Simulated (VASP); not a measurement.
# Cu3SbS4: single point with PBE+U

Crystal: Cu3SbS4.

```
CELL_PARAMETERS angstrom
-2.69555 2.69555 5.38165
2.69555 -2.69555 5.38165
2.69555 2.69555 -5.38165
ATOMIC_POSITIONS crystal
Sb 0.00000 0.00000 0.00000
Cu 0.50000 0.50000 0.00000
Cu 0.75000 0.25000 0.50000
Cu 0.25000 0.75000 0.50000
S 0.87469 0.38315 0.00000
S 0.12531 0.12531 0.50846
S 0.38315 0.87469 0.00000
S 0.61685 0.61685 0.49154
```

```json
{"Program": "VASP 6.6.1", "Task": "single point", "Functional": "PBE", "Potentials or basis": "VASP PAW PBE potentials, release 64 (Sb, Cu, S)", "Cutoff": "520 eV", "k mesh": "5 × 5 × 5", "Occupations": "fermi-dirac, width 0.05 eV", "Spin": "no spin polarisation", "Hubbard terms": "Cu d U = 8 eV", "Further INCAR settings": "ALGO = Fast; EDIFF = 1e-06; NBANDS = 41"}
```

| Property | Result |
| --- | --- |
| Pressure | 2.1 GPa |
| Largest force | 0.256 eV/Å |
| Band gap on the k mesh | 0.46 eV, direct |

Forces in eV/Å, atoms in the order of the input:
```
Sb   0.000  0.000  0.000
Cu   0.000  0.000  0.000
Cu   0.000  0.000  0.000
Cu   0.000  0.000  0.000
S    0.135 -0.135  0.171
S    0.135  0.135 -0.171
S   -0.135  0.135  0.171
S   -0.135 -0.135 -0.171
```

Levels at points of the mesh, in eV from the valence-band top:
| k point | band 27 | band 28 | band 29 | band 30 | band 31 | band 32 | band 33 | band 34 | band 35 | band 36 |
| --- | --- | --- | --- | --- | --- | --- | --- | --- | --- | --- |
| (0.00, 0.00, 0.00) | -2.10 | -2.05 | -0.01 | 0.00 | 0.00 | 0.46 | 2.05 | 3.52 | 3.52 | 3.80 |

Eigenvalues of the final occupation matrices:
```csv
site,spin,trace,eigenvalues
site 2 d,1,4.77,0.94 0.96 0.96 0.96 0.96
site 2 d,2,4.77,0.94 0.96 0.96 0.96 0.96
site 3 d,1,4.77,0.94 0.95 0.96 0.96 0.96
site 3 d,2,4.77,0.94 0.95 0.96 0.96 0.96
site 4 d,1,4.77,0.94 0.95 0.96 0.96 0.96
site 4 d,2,4.77,0.94 0.95 0.96 0.96 0.96
```

Wall time 2 min on 1 thread of Intel(R) Xeon(R) 6975P-C (Granite Rapids), on a shared host, peak memory 0.4 GiB.

Caveat: spin-orbit coupling is left out, which moves the levels of the heavy elements; an odd mesh through Γ misses points on the zone boundary, where band edges often lie.
